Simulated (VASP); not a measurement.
Runs of VASP 6.6.1 on SrPd3O4. Symmetry: Pm-3n, No. 223, cubic system. The conventional cell has a = 5.806 Å, b = 5.806 Å, c = 5.806 Å, α = 90.00°, β = 90.00°, γ = 90.00°. Sr (site symmetry m-3) is surrounded by 8 O at 2.51 Å. Pd (site symmetry -4m2) has 4 O at 2.05 Å as nearest neighbours. Around O (site symmetry 32) lie 3 Pd at 2.05 Å. 

| task | level | potentials or basis | spin | cell | cutoff (eV) | k mesh for the DOS | occupations for the DOS | pressure (GPa) |
| --- | --- | --- | --- | --- | --- | --- | --- | --- |
| relaxation of cell and atoms | PBEsol | VASP PAW PBE potentials, release 64 (Sr_sv, Pd, O) | off | relaxed | 600 | - | - | 0.0 |
| band structure | LDA | VASP PAW LDA potentials, release 64 (Sr_sv, Pd, O) | off | as given | 520 | - | - | (a) |
| band structure | r2SCAN | VASP PAW PBE potentials, release 64 (Sr_sv, Pd, O) | off | as given | 520 | - | - | 4.3 |
| band structure | PBEsol | VASP PAW PBE potentials, release 64 (Sr_sv, Pd, O) | off | as given | 520 | - | - | 0.1 |
| band structure | PBEsol | VASP PAW PBE potentials, release 64 (Sr_sv, Pd, O) | SOC, no magnetisation | as given | 520 | - | - | 0.2 |

Alike in all rows: k mesh 6 × 6 × 6; smearing methfessel-paxton 0.1 eV.

**Question.** Fill in the values left out.

**Answer.** (a) -5.4.

Caveats: the PAW data sets were made with another functional, which shifts forces and pressure a little (some runs); the relaxation stopped at its first step, so nothing moved (some runs).

Wall times with 16 atoms in the input: PBEsol cell relaxation, 82 s; LDA band structure, 4.5 min; PBEsol band structure, 5 min; r2SCAN band structure, 11 min; PBEsol band structure with spin-orbit coupling, 29 min. They ran on 4 MPI ranks of Intel Xeon 6975P-C (Granite Rapids). Launch command of the longest: `mpirun -np 4 vasp_ncl > vasp.out`. Each time covers all that its run computed. The hosts were shared, so the times are rough.
